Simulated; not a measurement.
# Li4Bi2O5: ¹⁷O NMR of the central transition

Cell: a computed structure from the Materials Project (it need not be an observed phase).

Space group P-1 (No. 2); a = 5.5408, b = 7.6911, c = 7.9807 Å, α = 89.29°, β = 70.48°, γ = 71.86°.

```
site  Wyckoff  site symmetry       x       y       z
 Li1       2i              1  0.3270  0.1888  0.5288
 Li2       2i              1  0.1355  0.0105  0.3447
 Li3       2i              1  0.1409  0.6464  0.6620
 Li4       2i              1  0.1099  0.3284  0.9869
 Bi9       2i              1  0.3466  0.8770  0.8788
Bi10       2i              1  0.3151  0.5993  0.2476
 O13       2i              1  0.9706  0.4834  0.8221
 O14       2i              1  0.4840  0.3539  0.3581
 O15       2i              1  0.4677  0.0564  0.7024
 O16       2i              1  0.0419  0.7838  0.4680
 O17       2i              1  0.9559  0.8834  0.8737
```

One atom of each set is listed.

Computed with an electronic-structure code: DFT, PBE, plane waves and PAW, scalar-relativistic, 420 eV cutoff, Γ-centred 5×3×3 k-points, Fermi–Dirac smearing 0.02 eV.

¹⁷O has I = 5/2 and Q = -25.58 mb (Pyykkö 2018); at 7.05 T its Larmor frequency is ν₀ = 40.7 MHz. Only the quadrupole interaction is simulated: positions count from each site's isotropic chemical shift, and J coupling is left out, as are shift anisotropy and dipolar coupling, which fast spinning averages.

Q: Give C_Q, η, the quadrupolar product P_Q = |C_Q|(1 + η²/3)^½, the second-order isotropic shift and the breadth of the pattern (fast magic-angle spinning) for each O site.

A: 

```csv
site,first shell,C_Q (MHz),η,P_Q (MHz),δ_QIS (ppm),breadth (kHz)
O13,"3 Li at 1.95–2.00 Å, 1 Bi at 2.11 Å; also 1 Li at 2.96 Å",-4.40,0.09,4.41,-70.4,6.30
O14,"2 Li at 2.02–2.03 Å, 2 Bi at 2.15–2.34 Å; also 1 Li at 2.99 Å",-4.10,0.88,4.60,-76.5,6.98
O15,"3 Li at 1.94–2.37 Å, 1 Bi at 2.06 Å; also 1 Li at 2.83 Å, 1 Bi at 3.31 Å",-5.28,0.16,5.30,-102,9.27
O16,"4 Li at 1.95–2.11 Å, 1 Bi at 2.08 Å",-5.20,0.29,5.27,-101,9.38
O17,"3 Li at 2.02–2.23 Å, 2 Bi at 2.16–2.46 Å",-3.93,0.33,4.00,-58.0,5.43
```

δ_QIS = −(ν_Q²/30ν₀²)[I(I+1) − 3/4](1 + η²/3) × 10⁶ ppm with ν_Q = 3|C_Q|/[2I(2I−1)]; it falls as 1/B₀² in ppm, and the breadth as 1/B₀ in kHz.

At O13, O15 and O16 V_zz points along its one bond to Bi (within 6°) in each case.

Without spin–orbit coupling the gradients at and beside Bi can be off by some per cent, at some sites by more.

The run behind this (22 atoms in its input) needed 77 s of wall time on one thread of Intel Xeon Platinum 8259CL (Skylake/Cascade Lake), with a peak memory of 0.92 GiB. Launch command: `dft run input.yaml --threads 1 --pin off --max-ram 2560MiB --backend cpu --events-out ev --progress --plain --runs-dir out`. The host was shared, so the time is rough. The program was a development build.
